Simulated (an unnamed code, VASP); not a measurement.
## Ba2TiO4: VASP beside the unnamed code

File INCAR:

```
SYSTEM = Ba2TiO4
PREC = Accurate ; ENCUT = 520
EDIFF = 1E-7 ; ISMEAR = -1
SIGMA = 0.05 ; LREAL = .False.
LASPH = .True. ; NELM = 60
ALGO = Normal ; ISIF = 2
LWAVE = .False. ; LCHARG = .False.
GGA = PE ; NBANDS = 37
```

The input KPOINTS:

```
regular mesh
0
Gamma
  7 7 3
  0 0 0
```

POSCAR

```
Ba2TiO4
1.0
    3.9007638030      0.0000000000      0.0000000000
    0.0000000000      3.9007638030      0.0000000000
    0.0000000000      0.0000000000      8.6087506409
Ba Ti O
2 1 4
Direct
    0.0000000000      0.0000000000      0.2744290000
    0.0000000000      0.0000000000      0.7255710000
    0.5000000000      0.5000000000      0.5000000000
    0.5000000000      0.0000000000      0.5000000000
    0.5000000000      0.5000000000      0.2733830000
    0.5000000000      0.5000000000      0.7266170000
    0.0000000000      0.5000000000      0.5000000000
```

Contents of input.yaml:

```yaml
crystal:
  lattice:
    - [3.900763803, 0.0, 0.0]
    - [0.0, 3.900763803, 0.0]
    - [0.0, 0.0, 8.6087506409]
  atoms:
    - { symbol: Ba, position: [0.0, 0.0, 0.274429] }
    - { symbol: Ba, position: [0.0, 0.0, 0.725571] }
    - { symbol: Ti, position: [0.5, 0.5, 0.5] }
    - { symbol: O, position: [0.5, 0.0, 0.5] }
    - { symbol: O, position: [0.5, 0.5, 0.273383] }
    - { symbol: O, position: [0.5, 0.5, 0.726617] }
    - { symbol: O, position: [0.0, 0.5, 0.5] }
hamiltonian:
  xc: pbe
  pseudopotentials: { kind: paw }
kpoints:
  mp_grid: { grid: [7, 7, 3] }
scf:
  occupations: { method: fermi_dirac, width: 0.05 }
output:
  forces: true
  stress: true
  eigenvalues: true
```

Change from the starting cell: volume scaled by 0.94.

Alike in both runs: task single point; functional PBE; k mesh 7 × 7 × 3; occupations fermi-dirac, width 0.05 eV; no spin polarisation.

|  | VASP | unnamed code |
| --- | --- | --- |
| version | VASP 6.6.1 | unnamed code |
| potentials or method | VASP PAW PBE potentials, release 64 (Ba_sv, Ti_sv, O) | unnamed-code PAW |
| plane-wave cutoff (eV) | 520 | 420 |
| valence electrons in the cell | 56 | 56 |

The unnamed code gave:

```
gap on the k mesh at the Fermi level (eV)       : 2.02
least direct gap on the mesh (eV)               : 2.08
pressure (GPa)                                  : 5.1
largest component of the traceless stress (GPa) : 0.46
rms of the force components (eV/Å)              : 0.179
```

Problem. Which values does VASP return?

Solution. gap on the k mesh at the Fermi level (eV): 2.00; least direct gap on the mesh (eV): 2.04; pressure (GPa): 6.7; largest component of the traceless stress (GPa): 0.89; rms of the force components (eV/Å): 0.231.

Atom by atom the forces differ by 0.062 eV/Å (rms over components).

Caveats: spin-orbit coupling is left out, which moves the levels of the heavy elements; an odd mesh through Γ misses points on the zone boundary, where band edges often lie (VASP); odd divisions of the mesh miss points on the zone boundary, where band edges often lie, so the gap on the mesh can be too wide (unnamed code); the pressure holds a Pulay correction of +0.4 GPa for the finite cutoff (unnamed code).

Time and hardware:

- unnamed code: 1.1 s of wall time on 4 threads of an Intel Xeon Platinum 8488C (Sapphire Rapids), started by `dft run input.yaml --threads 4 --pin off --max-ram 10240MiB --backend cpu --events-out ev --progress --plain --runs-dir out`.

Each run was timed once on a host shared with other jobs, which can slow it. A time includes anything else that the run computed. The unnamed code was a development build.
